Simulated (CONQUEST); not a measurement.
Slab: SnSe, a slab with vacuum.

```xyz
4
Lattice="4.2853 0.0000 0.0000 0.0000 4.2853 0.0000 0.0000 0.0000 10.9907" Properties=species:S:1:pos:R:3 pbc="T T T"
Sn    2.1427    0.0000    4.0911
Sn    0.0000    2.1427    6.8996
Se    2.1427    0.0000    6.7707
Se    0.0000    2.1427    4.2200
```

* Program: CONQUEST 1.3
* Task: single point
* Functional: PBE
* Potentials or basis: PseudoDojo NC PBE, DZP, grid cutoff 120 Ha
* k mesh: 6 × 6 × 3
* Occupations: fermi-dirac, width 0.05 eV
* Spin: no spin polarisation

On this cell: largest force 0.399 eV/Å; band gap on the k mesh 1.60 eV, direct.

The same run follows on a disturbed copy (atoms moved at random, drawn with an rms of 0.05 Å):

```
CELL_PARAMETERS angstrom
4.28533 0.00000 0.00000
0.00000 4.28533 0.00000
0.00000 0.00000 10.99069
ATOMIC_POSITIONS crystal
Sn 0.51993 0.99366 0.36846
Sn 0.00585 0.49755 0.62393
Se 0.49211 0.99860 0.61854
Se 0.99708 0.51271 0.38512
```

Question: What changes?

Answer: The energy moves by +6.6 meV/atom; largest force 0.838 eV/Å; band gap on the k mesh 1.55 eV, direct.

Forces in eV/Å, atoms in the order of the input:
```
Sn  -0.062  0.061  0.081
Sn   0.009 -0.036  0.813
Se   0.009  0.091 -0.010
Se   0.021 -0.122 -0.829
```

Stress tensor (GPa, compression positive):
```
 1.08 -0.08  0.08
-0.08  1.04  0.12
 0.08  0.12  1.59
```

The forces don't sum to zero, so they hold noise of the program's grid.

Caveats: spin-orbit coupling is left out, which moves the levels of the heavy elements; the basis of atomic orbitals isn't converged, which shifts pressures, moduli and gaps.

A k mesh can miss the band edges.

Cost: two timed runs behind this (PBE single point) took 20 s of wall time each, on one thread of AMD EPYC 9R45 (Zen 5). Launch command: `Conquest`. The hosts were shared with other jobs, which can slow a run.
